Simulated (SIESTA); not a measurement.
Runs of SIESTA 5.4.2 on Ir2Ru3. The cell holds a slab with vacuum, 5 atoms: a = 2.725 Å, b = 2.725 Å, c = 23.661 Å, α = 90.00°, β = 90.00°, γ = 120.00°. 

```csv
potentials or basis,gap on the mesh (eV),largest force (eV/Å)
"PseudoDojo 0.4 standard (PBE files), DZ (energy shift 0.003 Ry; two zetas on semicore shells)",none,(b)
"PseudoDojo 0.4 standard (PBE files), DZP (energy shift 0.003 Ry; two zetas on semicore shells)",none,0.29
"PseudoDojo 0.4 standard (PBE files), SZ (energy shift 0.003 Ry)",none,(a)
"PseudoDojo 0.4 standard (PBE files), SZP (energy shift 0.003 Ry)",none,0.26
"PseudoDojo 0.4 standard (PBE files), TZP (energy shift 0.003 Ry; two zetas on semicore shells)",none,0.38
```

Alike in all rows: task band structure; level PBE; no spin polarisation; cell as given; k mesh 11 × 11 × 1; smearing fermi-dirac 0.05 eV; grid cutoff 800 Ry; energy shift 0.003 Ry.

**Question.** Estimate the missing entries.

**Answer.** (a) 0.17; (b) 0.14.

Caveats: the valence orbitals were made in a potential fitted to the semicore shell under them, which widens gaps by tenths of an eV or more; spin-orbit coupling is left out, which moves the levels of the heavy elements; the basis of atomic orbitals isn't converged, which shifts pressures, moduli and gaps; the basis has no polarisation orbitals (some runs).

A k mesh can miss the band edges, and the runs leave out spin-orbit coupling on Ir, Ru.

A gap of «none» marks a metal or a gap under the smearing width.

Run times: 5 timed runs behind this (PBE band structure; inputs of 5 atoms) needed 63 s to 4.3 min of wall time each (median 2.1 min), on one thread of Arm Neoverse V2. Launch command of the longest: `siesta Ir2Ru3.fdf > Ir2Ru3.out 2>&1`. The hosts were shared with other jobs.
